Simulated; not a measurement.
## SrC2: how the energy converges with the cutoff

SrC2, I4/mmm, a = 4.114 Å, c = 6.766 Å. The structure is a COD entry; whether it is the stable form wasn't checked. The program: PBE, PAW, cutoff varied, Γ-centred 10×10×10 mesh on 3 atoms, Gaussian smearing 0.02 eV; no spin polarisation. Single points at one geometry, the cutoff alone changed; ΔE is the energy at zero smearing over the run at 600 eV (runs within 0.3 meV/atom of it are left out). The runs up to 350 eV lie under the cutoff recommended for these PAW datasets.

| cutoff (eV) | ΔE (meV/atom) |
| --- | --- |
| 200 | 1085.65 |
| 250 | 351.24 |
| 300 | 100.59 |
| 350 | 23.39 |
| 420 | ? |

**Question.** Assume ΔE falls exponentially with the cutoff, fit y = ln ΔE against x, the cutoff in eV, to the other rows, and predict the missing value.

**Answer.** y = 6.990, 5.861, 4.611, 3.152. Means x = 275.0, y = 5.1535; Σ(Δx)² = 12500, ΣΔxΔy = -319.1; the slope is their ratio. y = 12.17 − 0.02553 x, a factor of ten per 90 eV. At 420 eV this gives ΔE = 4.25 meV/atom. The run gave 2.18, a ratio of 1.95. Between neighbouring rows the decay runs from a factor of ten per 68 eV to one per 102 eV, so one exponential is only a rough guide.

Timing: 7 of the runs behind this (PBE single point; inputs of 3 atoms) took 1.1 to 3 s of wall time each (median 1.9 s), on 2 threads (processor not recorded). The program was a development build.
